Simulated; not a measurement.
Crystal: CaCo2As2.

```
As Co Ca
1.0
    -2.00436    2.00436    5.04701
     2.00436   -2.00436    5.04701
     2.00436    2.00436   -5.04701
As Co Ca
2 2 1
Direct
  0.63652 0.63652 0.00000
  0.36348 0.36348 0.00000
  0.25000 0.75000 0.50000
  0.75000 0.25000 0.50000
  0.00000 0.00000 0.00000
```

The cell is a database's computed one.

```yaml
Program: an electronic-structure code
Task: single point
Functional: PBE
Potentials_or_basis: built-in PAW
Cutoff: "420 eV (not typed: the program's choice for these potentials)"
k_mesh: 9 × 9 × 9
Occupations: fermi-dirac, width 0.05 eV
Spin: collinear spin, ferromagnetic start
Starting_moments: "[0.0, 0.0, 2.0, 2.0, 0.0] μB"
```

On this cell: pressure 2.5 GPa; largest force 0.374 eV/Å; net moment 1.35 μB per cell; site moments As +0.01; Co +0.66; Ca +0.01 μB; band gap on the k mesh none (metal or under the smearing width).

The same run follows on a disturbed copy (atoms moved at random, drawn with an rms of 0.05 Å):

```xyz
5
Lattice="-2.0044 2.0044 5.0470 2.0044 -2.0044 5.0470 2.0044 2.0044 -5.0470" Properties=species:S:1:pos:R:3 pbc="T T T"
As    0.0415   -0.0601    6.4094
As    0.0136   -0.0313    3.6790
Co    1.9972   -0.0445    2.5456
Co   -0.0672    2.0643    2.5434
Ca    0.0385   -0.0469   -0.0295
```

Problem. What does the disturbed cell give?

Solution. The energy (extrapolated to zero smearing) moves by +20.1 meV/atom; pressure 2.8 GPa; largest force 1.386 eV/Å; net moment 1.32 μB per cell; site moments As +0.01, +0.00; Co +0.66, +0.64; Ca +0.01 μB; band gap on the k mesh none (metal or under the smearing width).

Forces on the atoms (eV/Å):
```
As  -0.867  0.180 -0.181
As  -0.131  0.750  0.433
Co   0.123  0.022 -0.233
Co   0.957 -0.984 -0.188
Ca  -0.081  0.032  0.169
```

Stress tensor (GPa, compression positive):
```
2.69 0.04 1.28
0.04 2.53 1.26
1.28 1.26 3.17
```

Of two timed runs behind this (PBE single point; inputs of 5 atoms), the shorter took 24 s of wall time and the longer 4.5 min, on 2 threads of AMD EPYC 7B13 (Zen 3). Launch command: `dft run input.yaml --threads 2 --pin off --max-ram 5120MiB --backend cpu --events-out ev --progress --plain --runs-dir out`. The hosts were shared with other jobs. The program was a development build.
